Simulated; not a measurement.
Crystal: Zr2CN.

```
CELL_PARAMETERS angstrom
1.64498 0.94973 5.37262
-1.64498 0.94973 5.37262
0.00000 -1.89946 5.37262
ATOMIC_POSITIONS crystal
Zr 0.25093 0.25093 0.25093
Zr 0.74907 0.74907 0.74907
N 0.50000 0.50000 0.50000
C 0.00000 0.00000 0.00000
```

The cell comes from a database or a generator and needn't be the stable form of this composition.

Base run:

| Item | Value |
| --- | --- |
| Program | unnamed code |
| Functional | PBEsol |
| Potentials or basis | built-in PAW |
| Cutoff | 420 eV (not typed: the program's choice for these potentials) |
| k mesh | 9 × 9 × 9 |
| Occupations | fermi-dirac, width 0.05 eV |
| Spin | no spin polarisation |
| Hubbard terms | Zr d U = 2 eV |

Its results: band gap on the k mesh none (metal or under the smearing width); pressure -3.5 GPa; largest force 0.032 eV/Å.

The run is repeated on the same cell with these changes: hubbard terms from Zr d U = 2 eV to none; hubbard projectors from ortho-atomic (the default) to none. What comes out?

Band gap on the k mesh none (metal or under the smearing width); pressure -5.9 GPa; largest force 0.088 eV/Å.

Caveats: the PAW data sets come from PBE, with cores solved anew for the run's functional, which leaves a small shift of forces and pressure; U without spin polarisation on a metal has little footing (some runs).

Wall times with 4 atoms in the input: PBEsol band structure, 3 s; PBEsol+U band structure, 3.7 s. They ran on 2 threads of Intel Xeon 6975P-C (Granite Rapids). Launch command: `dft run input.yaml --threads 2 --pin off --max-ram 5632MiB --backend cpu --events-out ev --progress --plain --runs-dir out`. This isn't a like-for-like benchmark. The hosts were shared, so the times are rough. The program was a development build.
